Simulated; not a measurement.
**BaOsO3 under changes of volume**

One of the cells (13.427 Å³/atom); the others are scaled copies at fixed shape and fractional positions:

```xyz
5
Lattice="4.0642 0.0000 0.0000 0.0000 4.0642 0.0000 0.0000 0.0000 4.0642" Properties=species:S:1:pos:R:3 pbc="T T T"
Os    2.0321    2.0321    2.0321
Ba    0.0000    0.0000    0.0000
O     2.0321    2.0321    0.0000
O     2.0321    0.0000    2.0321
O     0.0000    2.0321    2.0321
```

The cell comes from a database or a generator and needn't be the stable form of this composition.

- Program: an electronic-structure code
- Functional: PBE
- Potentials or basis: built-in PAW
- Cutoff: 420 eV (not typed: the program's choice for these potentials)
- k mesh: 7 × 7 × 7
- Occupations: fermi-dirac, width 0.05 eV
- Spin: no spin polarisation

```tsv
volume (Å³/atom)	energy over the lowest point (meV/atom)	pressure (GPa)
12.621	14.52	8.8
12.889	?	?
13.158	0.00	0.3
13.427	2.60	-3.2
13.695	10.78	-6.3
13.964	23.91	-9.1
14.232	41.39	-11.6
```

Question: What does the run at 12.889 Å³/atom give?

Answer: Energy over the lowest point 3.75 meV/atom; pressure 4.3 GPa.

Worked out: A Birch-Murnaghan fit of order 3 (a polynomial in V^(-2/3)) to the other rows has its minimum at 13.18 Å³/atom with B0 = V·E''(V) = 183 GPa and B' = 4.9. It gives 3.72 meV/atom at 12.889 Å³/atom, against the run's 3.75, and -dE/dV = 4.3 GPa, against 4.3.

Energies are extrapolated to zero smearing.

Cost: 7 timed runs behind this (PBE single point; inputs of 5 atoms) took 1.2 to 1.7 s of wall time each (median 1.5 s), on 2 threads of Arm Neoverse V2. Launch command: `dft run input.yaml --threads 2 --pin off --max-ram 5120MiB --backend cpu --events-out ev --progress --plain --runs-dir out`. The hosts were shared, and the program was a development build.
